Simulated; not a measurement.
# GaFe₃ (Pm-3m): the volume from the results

```yaml
crystal:
  lattice:
    - [3.70100, 0.00000, 0.00000]
    - [0.00000, 3.70100, 0.00000]
    - [0.00000, 0.00000, 3.70100]
  atoms:
    - { symbol: Ga, position: [0.00000, 0.00000, 0.00000] }
    - { symbol: Fe, position: [0.00000, 0.50000, 0.50000] }
    - { symbol: Fe, position: [0.50000, 0.00000, 0.50000] }
    - { symbol: Fe, position: [0.50000, 0.50000, 0.00000] }
```

The reference geometry is a structure as deposited in COD; nothing is relaxed.

Functional, mesh and filling: PBE, 9×9×9 k mesh, Fermi–Dirac smearing of 0.03 eV. PAW means the program on its default frozen-core files. Site moments are integrated in spheres about the atoms. Start moments (μB): Fe2 3, Fe3 3, Fe4 3.

The cell is scaled evenly, and every run starts from the same moments. Some of the runs:

```
V/V₀  cell moment (μB)  largest site moment (μB)  F − F(V₀) (meV/atom)
 0.8              5.96                      1.99                   245
0.92              6.85                      2.34                     5
1.04              7.09                      2.46                    27
```

Problem. Another run of the series gave cell moment (μB) = 7.17, largest site moment (μB) = 2.51, F − F(V₀) (meV/atom) = 95. At which V/V₀ was it made?
A. 0.96
B. 0.66
C. 1.25
D. 1.1
E. 0.74
F. 0.86

Solution. D. V/V₀ = 1.1.

Problem. Another run of the series gave cell moment (μB) = 4.06, largest site moment (μB) = 1.32, F − F(V₀) (meV/atom) = 1187. At which V/V₀ was it made?
A. 0.86
B. 0.96
C. 1.25
D. 0.66
E. 0.74
F. 1.1

Solution. D. V/V₀ = 0.66.

The whole series:

| V/V₀ | cell moment (μB) | largest site moment (μB) | F − F(V₀) (meV/atom) |
| --- | --- | --- | --- |
| 0.66 | 4.06 | 1.32 | 1187 |
| 0.74 | 4.97 | 1.64 | 525 |
| 0.8 | 5.96 | 1.99 | 245 |
| 0.86 | 6.49 | 2.19 | 82 |
| 0.92 | 6.85 | 2.34 | 5 |
| 0.96 | 6.96 | 2.39 | -9 |
| 1 | 7.04 | 2.43 | 0 |
| 1.04 | 7.09 | 2.46 | 27 |
| 1.1 | 7.17 | 2.51 | 95 |
| 1.25 | 7.63 | 2.69 | 344 |

Under strong compression frozen cores are worth checking against an all-electron run. None of this fixes the real material's magnetic order: only patterns that fit the cell were computed, at zero temperature, with a functional that can overstate moments.

Run times: 10 timed runs behind this (inputs of 4 atoms) needed 6.9 to 11 s of wall time each (median 8.2 s), on 2 threads of Arm Neoverse V1. Launch command: `dft run input.yaml --threads 2 --pin off --max-ram 6144MiB --backend cpu --events-out ev --progress --plain --runs-dir out`. The hosts were shared with other jobs. The program was a development build.
